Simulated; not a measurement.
A (111) slab of CoSi2 (Fm-3m (No. 225)), 10 planes, outer planes Co (top) and Co (bottom), with 10 atoms (Co4Si6) in a surface cell of A = 12.221 Å², as cut from the bulk:

```
CELL_PARAMETERS angstrom
3.75651 0.00000 0.00000
-1.87826 3.25323 0.00000
0.00000 0.00000 24.20153
ATOMIC_POSITIONS crystal
Co 0.66667 0.33333 0.30990
Si 0.33333 0.66667 0.34158
Si 0.66667 0.33333 0.40495
Co 0.33333 0.66667 0.43663
Si 0.00000 0.00000 0.46832
Si 0.33333 0.66667 0.53168
Co 0.00000 0.00000 0.56337
Si 0.66667 0.33333 0.59505
Si 0.00000 0.00000 0.65842
Co 0.66667 0.33333 0.69010
```

The calculation used an electronic-structure code, DFT PBEsol, scalar-relativistic, plane waves, PAW. Cutoff 420 eV; k points 9×9×1 on the computed 10-atom cell (Γ-centred); Gaussian smearing, width 0.10 eV; no spin polarisation. The cell repeats along c with a dipole correction in the vacuum.

The relaxed slab holds 3 formula units of CoSi2 and 1 further Co. Against those formula units in the bulk and the further Co in its standard state it lies 3.894 eV higher. The formation energy of CoSi2 from the standard states is -1.744 eV a formula unit (uncorrected, no zero-point or thermal terms).

Problem. Over what range can the chemical potential of Co vary, and what is the surface energy at both ends?

Solution. In contact with the bulk, μ(Co) + 2μ(Si) is fixed. With Δμ counted from the standard states, Δμ(Co) ≤ 0 keeps elemental Co from forming, and Δμ(Si) ≤ 0 requires Δμ(Co) ≥ ΔH = -1.744 eV. Other compounds of Co and Si can narrow this range. Then γ, the mean of both faces, = [3.894 eV − 1.00·Δμ(Co)]/(2A). At the Co-rich end (Δμ = 0): 3.894/(2 × 12.221) × 16.02 = 2.55 J/m². At the Co-poor end: (3.894 + 1.744)/(2 × 12.221) × 16.02 = 3.70 J/m².

Problem. How does its energy depend on growth conditions?

Solution. It carries an excess of Co, so its energy falls by 0.66 J/m² for each eV that μ(Co) rises: Co-rich conditions lower it; whether it appears depends on the other terminations.

Spin polarisation was left out, and a magnetic state may lie lower.

Time and hardware: 6 of the runs behind this (inputs of 2 to 10 atoms) needed 0.85 to 84 s of wall time each (median 31 s), on 1 to 2 threads of AMD EPYC 7R43 (Zen 3) or AMD EPYC 9R45 (Zen 5), where recorded. Of these: PBEsol single point (2 runs, 3 to 10 atoms), 1.9 to 22 s each on 1 to 2 threads; PBEsol cell relaxation (3 atoms), 44 s on one thread; PBEsol relaxation (10 atoms), 84 s on one thread. The times give a sense of scale, and aren't a controlled comparison. Some hosts were shared, and the program was a development build.
